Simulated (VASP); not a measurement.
Wanted: the native input for a VASP 6.6.1 run.

```yaml
Task: single point
Functional: RPBE
Potentials_or_basis: VASP PAW PBE potentials, release 64 (Ag, Ga_d, S)
Cutoff: 520 eV
k_mesh: 5 × 5 × 5
Occupations: gaussian, width 0.05 eV
Spin: no spin polarisation
Further_INCAR_settings: ALGO = Normal; EDIFF = 1e-07
```

The structure of GaAgS2 lies in POSCAR:

```
GaAgS2
1.0
    4.0664465683     -4.0671056232      0.0000000000
    4.0664465683      4.0671056232      0.0000000000
   -4.0592258432      0.0000000000      5.1972312823
Ag Ga S
2 2 4
Direct
    0.1181659700      0.8722514400      0.5060386900
    0.8722514400      0.1181659700      0.0060386900
    0.6187343100      0.3692767100      0.5062666500
    0.3692767100      0.6187343100      0.0062666500
    0.7039799700      0.9945745200      0.2548551900
    0.4960802500      0.2829368300      0.7578384600
    0.9945745200      0.7039799700      0.7548551900
    0.2829368300      0.4960802500      0.2578384600
```

The cell comes from a database or a generator and needn't be the stable form of this composition.

The input as run:

INCAR

```
PREC = Accurate
ENCUT = 520
EDIFF = 1E-7
ISMEAR = 0
SIGMA = 0.05
LREAL = False
LASPH = True
NELM = 80
ALGO = Normal
ISIF = 2
LWAVE = False
LCHARG = False
GGA = RP
```

KPOINTS

```
regular mesh
0
Gamma
  5 5 5
```

Potentials or basis: VASP PAW PBE potentials, release 64 (Ag, Ga_d, S).

Run with:

```console
$ cat potpaw_PBE.64/Ag/POTCAR potpaw_PBE.64/Ga_d/POTCAR potpaw_PBE.64/S/POTCAR > POTCAR
$ mpirun -np 1 vasp_std > vasp.out
```

It gave:

| Property | Result |
| --- | --- |
| Pressure | 4.4 GPa |
| Largest force | 0.146 eV/Å |
| Band gap on the k mesh | 1.23 eV, direct |

Caveat: the PAW data sets were made with another functional, which shifts forces and pressure a little.

It took 7.8 min on 1 thread of Intel(R) Xeon(R) Platinum 8488C (Sapphire Rapids) (shared host), peak memory 0.48 GiB.
